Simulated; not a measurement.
# Charge transition levels of the Ti on the Li site in LiTaO₃, term by term

All numbers below come from DFT PBE, scalar-relativistic, plane waves, PAW. Settings: 420 eV cutoff, 2×2×2 k-mesh, shifted by half a step, Gaussian smearing of 0.01 eV, collinear spin.

Host crystal, relaxed:

```
CELL_PARAMETERS angstrom
2.59569 1.49862 4.64047
-2.59569 1.49862 4.64047
0.00000 -2.99725 4.64047
ATOMIC_POSITIONS crystal
Li 0.71808 0.71808 0.71808
Li 0.21808 0.21808 0.21808
Ta 0.00019 0.00019 0.00019
Ta 0.50019 0.50019 0.50019
O 0.77382 0.38164 0.13807
O 0.88164 0.27382 0.63807
O 0.63807 0.88164 0.27382
O 0.27382 0.63807 0.88164
O 0.38164 0.13807 0.77382
O 0.13807 0.77382 0.38164
```

The Ti on the Li site was set at (0.718, 0.718, 0.718) of the host cell, in a supercell of 40 sites (433 Å³), relaxed at fixed cell in each charge q. The host's Kohn–Sham gap is 3.80 eV and its static dielectric constant 43.2 (mean). For each charge: the supercell's free energy over the neutral one with q electrons exchanged at the valence band top, F(q) − F(0) + qE_v; the image-charge term; and the term that aligns the potential far from the defect with the host's.

Spin-orbit coupling is left out, which matters for the bands and energies of heavy elements.

```
 q F(q) − F(0) + qE_v (eV) image charge (eV) alignment (eV)
+1                   -4.186              0.063           0.522
 0                    0.000              0.000           0.000
-1                    4.212              0.063          -0.553
```

Question: Add the terms and find the levels between neighbouring charges, ε(q/q′) = [A(q′) − A(q)]/(q − q′), with and without the two corrections.

Answer: A(q): -3.601 eV for +1, 0.000 eV for 0, 3.722 eV for -1.
```csv
level,corrected (eV over E_v),uncorrected (eV)
(+1/0),3.60,4.19
(0/-1),3.72,4.21
```

As a check, a point charge in a simple cubic cell of this volume has q²αe²/(2εL) = 0.063 q² eV (e² = 14.40 eV Å, α = 2.837, L = 7.57 Å); the shape of the real cell and the anisotropy of ε can change it somewhat. The term grows as q², so it pushes donor levels down and acceptor levels up. The program doubts the alignment for q = -1, so levels beside it are uncertain by about that term.

Question: Which of these charges is lowest with the Fermi level at the valence band top, at mid-gap and at the conduction band bottom?

Answer: The line A(q) + qE_F that lies lowest gives the charge: +1 at E_F = 0.00 eV, +1 at E_F = 1.90 eV, -1 at E_F = 3.80 eV. Without the alignment that the program doubts, the level (0/-1) would lie at 4.28 eV, outside the gap, so these runs don't decide whether the defect changes charge there. Charges beyond those computed could lie lower near the band edges.

Question: The neutral defect forms at 1.73 eV with atoms taken from and returned to the elements. What are the formation energies at those three Fermi levels, and what share of sites would hold the defect at 1200 K with E_F at mid-gap, if the host still stood at that temperature?

Answer: E_f = E_f(0) + A(q) + qE_F = -1.87, 0.03, 1.66 eV. With E_f this low the dilute formula fails: the defect would form in large numbers and pin the Fermi level, or these chemical potentials lie outside the host's range of stability. Both elements stand at their elemental potentials, a limit that the host or competing compounds often put out of reach. The small cell and the narrow Kohn–Sham gap leave errors of tenths of an eV or more.

Run times: 8 of the runs behind this took 3.3 s to 1.9 min of wall time each (median 22 s), on 1 to 4 threads of Intel Xeon Platinum 8488C (Sapphire Rapids), where recorded. Of these: PBE single point, 4.3 s on 4 threads; PBE relaxation (3 runs), 1.8 to 1.9 min each on 4 threads. Launch command of the longest: `dft run input.yaml --threads 4 --pin off --max-ram 10240MiB --backend cpu --events-out ev --progress --plain --runs-dir out`. Each time covers all that its run computed. Some machines were shared with other jobs. The program was a development build.
